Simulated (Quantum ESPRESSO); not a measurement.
Runs of Quantum ESPRESSO 7.5 on HgS. The structure is cubic, space group F-43m (No. 216). Conventional cell: a = 5.852 Å, b = 5.852 Å, c = 5.852 Å, α = 90.00°, β = 90.00°, γ = 90.00°. Hg (site symmetry -43m) has 4 S at 2.53 Å as nearest neighbours. Around S (site symmetry -43m) lie 4 Hg at 2.53 Å. Measurements of this composition are mostly on another form, of space group No. 152.

| level | potentials or basis | V0 of scaled cells (Å³/atom) | B0 (GPa) |
| --- | --- | --- | --- |
| RPBE+D4 | PseudoDojo 0.4.1 SR PBE standard | (b) | 55 |
| PBEsol+D4 | PseudoDojo 0.4.1 SR PBEsol standard | 24.85 | 64 |
| PBE+D4 | PseudoDojo 0.4.1 SR PBE standard | 25.83 | 57 |
| revPBE+D4 | PseudoDojo 0.4.1 SR PBE standard | (a) | 55 |

Alike in all rows: task equation of state; no spin polarisation; cell as given; k mesh 8 × 8 × 8; cutoff (eV) 898; smearing fermi-dirac 0.05 eV.

Q: Estimate the missing entries.

A: (a) 25.72; (b) 25.78.

Caveats: the potentials were made for another functional, which shifts forces and pressure (some runs).

Wall times with 2 atoms in the input: revPBE+D4 equation of state, 2.7 min; RPBE+D4 equation of state, 2.7 min; PBE+D4 equation of state, 2.7 min; PBEsol+D4 equation of state, 2.9 min. They ran on one thread of AMD EPYC 7B13 (Zen 3). This isn't a like-for-like benchmark. The hosts were shared with other jobs, which can slow a run.
